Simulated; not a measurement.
The calculation used DFT PBE, scalar-relativistic, plane waves, PAW.

Cutoff 420 eV; k points 6×6×6 on the computed 4-atom cell (Γ-centred); Gaussian smearing, width 0.02 eV; no spin polarisation.

```yaml
crystal:
  lattice:
    - [2.27799, 1.31520, 7.23378]
    - [-2.27799, 1.31520, 7.23378]
    - [0.00000, -2.63039, 7.23378]
  atoms:
    - { symbol: K, position: [0.76197, 0.76197, 0.76197] }
    - { symbol: K, position: [0.23803, 0.23803, 0.23803] }
    - { symbol: Br, position: [0.50000, 0.50000, 0.50000] }
    - { symbol: Cl, position: [0.00000, 0.00000, 0.00000] }
```

Problem. Is this geometry at equilibrium? Which atom feels the largest force?

Solution. It isn't. Atom 1 (K) feels (0.00, 0.00, -1.16) eV/Å, 1.162 eV/Å in size, and symmetry-related atoms feel the same size.

Problem. Give all forces and the stress.

Solution.
| atom | Fx | Fy | Fz |
| --- | --- | --- | --- |
| K1 | 0.000 | 0.000 | -1.162 |
| K2 | 0.000 | 0.000 | 1.162 |
| Br3 | 0.000 | 0.000 | 0.000 |
| Cl4 | 0.000 | 0.000 | 0.000 |
Stress (GPa, compression positive):
```
2.75 0.00 0.00
0.00 2.75 0.00
0.00 0.00 1.60
```

Cost: the PBE single point behind this (4 atoms in its input) took 12 s of wall time on one thread (processor not recorded). Command: `dft run input.yaml --threads 1 --pin off --max-ram 1331MiB --backend cpu --events-out ev --progress --plain --runs-dir out`. The program was a development build.
